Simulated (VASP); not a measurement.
Wanted: the native input for a VASP 6.6.1 run.

```
Task                   : single point
Functional             : LDA
Potentials or basis    : VASP PAW LDA potentials, release 64 (H, Cl)
Cutoff                 : 520 eV
k mesh                 : 8 × 8 × 8
Occupations            : gaussian, width 0.05 eV
Spin                   : no spin polarisation
Dipole correction      : no
Further INCAR settings : ALGO = Normal; EDIFF = 1e-06; NBANDS = 11
```

The structure of HCl lies in POSCAR:

```
HCl
1.0
   -2.1852698105      2.9551861203      2.0544670329
    2.1852698105     -2.9551861203      2.0544670329
    2.1852698105      2.9551861203     -2.0544670329
H Cl
1 1
Direct
    0.6865240000      0.6865240000      0.0000000000
    0.9814760000      0.9814760000      0.0000000000
```

The cell comes from a database or a generator and needn't be the stable form of this composition.

The input as run:

INCAR

```
SYSTEM = HCl
PREC = Accurate
ENCUT = 520
EDIFF = 1E-6
ISMEAR = 0
SIGMA = 0.05
LREAL = .FALSE.
LASPH = .TRUE.
NELM = 100
ALGO = Normal
ISIF = 2
LWAVE = .FALSE.
LCHARG = .FALSE.
GGA = CA
NBANDS = 11
```

KPOINTS

```
Automatic mesh
0
G
  8 8 8
  0 0 0
```

Potentials or basis: VASP PAW LDA potentials, release 64 (H, Cl).

Command:

```sh
$ cat potpaw_LDA.64/H/POTCAR potpaw_LDA.64/Cl/POTCAR > POTCAR
$ mpirun -np 1 vasp_std > vasp.out
```

Results of the run:

| Property | Result |
| --- | --- |
| Pressure | 2.8 GPa |
| Largest force | 2.935 eV/Å |
| Band gap on the k mesh | 5.20 eV, direct |

Caveat: forces of over 1 eV/Å show positions far from the minimum, so gaps and moduli don't describe the material at rest.

Wall time 24 s on 1 thread of Intel(R) Xeon(R) Platinum 8488C (Sapphire Rapids) (shared host), peak memory 0.17 GiB.
